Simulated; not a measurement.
Gradients around a point defect in ZnO with fluorine replacing O

Defect: fluorine replacing O, cell charge +1, 48 atoms; a supercell of ZnO (wurtzite type, P6_3mc) built from an entry of the Crystallography Open Database (COD), with all atoms left at the host's positions.

```cif
data_structure
_symmetry_space_group_name_H-M 'P 1'
_symmetry_Int_Tables_number 1
_cell_length_a 6.4986
_cell_length_b 9.7479
_cell_length_c 10.4114
_cell_angle_alpha 90.000
_cell_angle_beta 90.000
_cell_angle_gamma 120.000
_cell_volume 571.18
loop_
_atom_site_label
_atom_site_type_symbol
_atom_site_fract_x
_atom_site_fract_y
_atom_site_fract_z
_atom_site_occupancy
Zn1 Zn 0.16667 0.22222 0.25000 1
Zn2 Zn 0.16667 0.22222 0.75000 1
Zn3 Zn 0.16667 0.55556 0.25000 1
Zn4 Zn 0.16667 0.55556 0.75000 1
Zn5 Zn 0.16667 0.88889 0.25000 1
Zn6 Zn 0.16667 0.88889 0.75000 1
Zn7 Zn 0.66667 0.22222 0.25000 1
Zn8 Zn 0.66667 0.22222 0.75000 1
Zn9 Zn 0.66667 0.55556 0.25000 1
Zn10 Zn 0.66667 0.55556 0.75000 1
Zn11 Zn 0.66667 0.88889 0.25000 1
Zn12 Zn 0.66667 0.88889 0.75000 1
Zn13 Zn 0.33333 0.11111 0.00000 1
Zn14 Zn 0.33333 0.11111 0.50000 1
Zn15 Zn 0.33333 0.44444 0.00000 1
Zn16 Zn 0.33333 0.44444 0.50000 1
Zn17 Zn 0.33333 0.77778 0.00000 1
Zn18 Zn 0.33333 0.77778 0.50000 1
Zn19 Zn 0.83333 0.11111 0.00000 1
Zn20 Zn 0.83333 0.11111 0.50000 1
Zn21 Zn 0.83333 0.44444 0.00000 1
Zn22 Zn 0.83333 0.44444 0.50000 1
Zn23 Zn 0.83333 0.77778 0.00000 1
Zn24 Zn 0.83333 0.77778 0.50000 1
F25 F 0.33333 0.11111 0.18951 1
O26 O 0.33333 0.11111 0.68951 1
O27 O 0.33333 0.44444 0.18951 1
O28 O 0.33333 0.44444 0.68951 1
O29 O 0.33333 0.77778 0.18951 1
O30 O 0.33333 0.77778 0.68951 1
O31 O 0.83333 0.11111 0.18951 1
O32 O 0.83333 0.11111 0.68951 1
O33 O 0.83333 0.44444 0.18951 1
O34 O 0.83333 0.44444 0.68951 1
O35 O 0.83333 0.77778 0.18951 1
O36 O 0.83333 0.77778 0.68951 1
O37 O 0.16667 0.22222 0.43950 1
O38 O 0.16667 0.22222 0.93951 1
O39 O 0.16667 0.55556 0.43950 1
O40 O 0.16667 0.55556 0.93951 1
O41 O 0.16667 0.88889 0.43950 1
O42 O 0.16667 0.88889 0.93951 1
O43 O 0.66667 0.22222 0.43950 1
O44 O 0.66667 0.22222 0.93951 1
O45 O 0.66667 0.55556 0.43950 1
O46 O 0.66667 0.55556 0.93951 1
O47 O 0.66667 0.88889 0.43950 1
O48 O 0.66667 0.88889 0.93951 1
```

Sites (sets of like atoms) are named by element and the number of their first atom in this list.

The defect sits at fractional position (0.3333, 0.1111, 0.1895).

Method: Kohn–Sham DFT, PBE, plane waves and PAW, scalar-relativistic, 420 eV cutoff, Γ-centred 3×2×2 k-points, Fermi–Dirac smearing 0.01 eV, cell charge +1.

Conventions: |V_zz| ≥ |V_yy| ≥ |V_xx|, η = (V_xx − V_yy)/V_zz, C_Q = eQV_zz/h.

Moments used: Q(67Zn) = 122.0 mb; Q(17O) = -25.58 mb. A dash for C_Q marks nuclei without such a moment.

The last gradient column comes from a run on the pure host: its own cell of 4 atoms at the same lattice, PBE, 12×12×7 k-points, atoms as given. Small differences can come from the two k-meshes. Its pressure is 5 GPa.

Q: What gradients do the nuclei at and around the defect feel?

A: The run is not spin-polarised.

```
site  atoms alike  distance (Å)  to the next image (Å)  V_zz (10²¹ V/m²)     η  C_Q (MHz)  V_zz (η) in the pure host
   F            1          0.00                   6.50             -0.45  0.73          –             O -0.18 (0.00)
Zn13            1          1.97                   6.79              6.99  0.01       20.6               0.095 (0.00)
 Zn5            1          1.98                   6.79              6.76  0.02       20.0               0.095 (0.00)
 Zn7            1          1.98                   5.00              6.57  0.12       19.4               0.095 (0.00)
 Zn1            1          1.98                   5.00              6.56  0.11       19.4               0.095 (0.00)
 O41            1          3.21                   7.25              1.41  0.12     -0.872               -0.18 (0.00)
 O42            1          3.21                   7.25              1.47  0.08     -0.909               -0.18 (0.00)
 O43            1          3.21                   5.60              1.43  0.21     -0.882               -0.18 (0.00)
 O44            1          3.21                   5.60              1.43  0.17     -0.886               -0.18 (0.00)
 O32            1          6.14                   6.14              0.21  0.83     -0.133               -0.18 (0.00)
 Zn4            1          6.75                   6.75              0.29  0.04      0.863               0.095 (0.00)
```

The nearest sites are listed, then the nearest (where missing) and the farthest of each element: 11 of 47 sites, with |V_zz| up to 2.46 on the others.

Against the pure host, among the host's own atoms, the gradient tensor moves most on Zn13 at 1.97 Å, by 6.90 along its most changed direction (V_zz from 0.095 to 6.99); on Zn4, the farthest listed (6.75 Å), it moves by 0.20. On Zn5, Zn7, Zn1, O42 and O44 the largest value lies along another axis than in the host, so the two V_zz can't be compared directly. On O32 the defect's part outweighs the host's, and V_zz turns sign along the same axis.

The impurity has 4 Zn at 1.97–1.98 Å; also 1 Zn at 3.23 Å.

The defect repeats with the cell of 48 atoms, so it feels its images. O32 and Zn4 lie about as near to a second image as to the first, so V_zz and η there (zeros too) aren't those beside a lone defect. The shape of the repeated cell lowers the symmetry of the defect's site from 3m to 1, so η and the spread among like neighbours partly reflect the cell. A uniform background compensates the cell's charge. With a gap of 0.5 eV on this mesh, small gradients can still move by 0.1 × 10²¹ V/m² or more as the k-mesh gets denser. The cell keeps the host's lattice, and with the defect in it the PBE pressure is 6 GPa (in a charged cell this depends on the convention for the mean potential). The neighbours have not yet relaxed around the defect (largest force 2.5 eV/Å), and relaxing can change the values around it severalfold.

Of two timed runs behind this (inputs of 4 to 48 atoms), the shorter needed 19 s of wall time and the longer 59 s, on 1 to 4 threads of Arm Neoverse N1 or Arm Neoverse V2. Launch command of the longer: `dft run input.yaml --threads 4 --pin off --max-ram 8192MiB --backend cpu --events-out ev --progress --plain --runs-dir out`. The machines were shared, and the program was a development build.
